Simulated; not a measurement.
# KRbTi4P6O24: Coordination and ⁴⁷Ti quadrupole coupling

Cell: a computed structure from the Materials Project (it need not be an observed phase), atoms as given.

Space group R-3:H (No. 148); a = 8.4552, c = 23.6106 Å, γ = 120.00°.

```csv
site,Wyckoff,site symmetry,x,y,z
K,3a,-3.,0.0000,0.0000,0.0000
Rb,3b,-3.,0.0000,0.0000,0.5000
Ti3,6c,3.,0.0000,0.0000,0.6503
Ti4,6c,3.,0.0000,0.0000,0.1502
P,18f,1,0.0521,0.3857,0.4166
O13,18f,1,0.5439,0.7255,0.4682
O16,18f,1,0.8487,0.0592,0.3016
O25,18f,1,0.8005,0.8312,0.3997
O28,18f,1,0.3638,0.4983,0.5669
```

One atom of each set is listed; the run and its k-mesh use a cell of 36 atoms with edges of 9.26, 9.26, 9.26 Å.

Computed with an electronic-structure code: DFT, r2SCAN, plane waves and PAW, scalar-relativistic, 500 eV cutoff, Γ-centred 3×3×3 k-points, Fermi–Dirac smearing 0.02 eV.

Q(⁴⁷Ti) = 302.0 mb.

Q: Order the Ti environments from the weakest to the strongest quadrupole coupling.
A. Ti3: 6 O at 1.95–1.97 Å
B. Ti4: 6 O at 1.96–1.97 Å

A: A (3.55 MHz, η = 0.00), B (4.46 MHz, η = 0.00).

An axis of threefold or higher order runs through Ti3 and Ti4, so V_zz lies along it and η is zero. Like point charges on the first shell alone (each adding as 1/d³) would give the same order.

At this cell the principal stresses reach 5 GPa in size with r2SCAN, which can matter for small gradients. The largest force is 0.4 eV/Å, so the atoms aren't at the calculated equilibrium and relaxing them would move these values.

The run behind this (36 atoms in its input) took 2.1 min of wall time on one thread of Arm Neoverse V2. Command: `dft run input.yaml --threads 1 --pin off --max-ram 2560MiB --backend cpu --events-out ev --progress --plain --runs-dir out`. The host was shared, so the time is rough. The program was a development build.
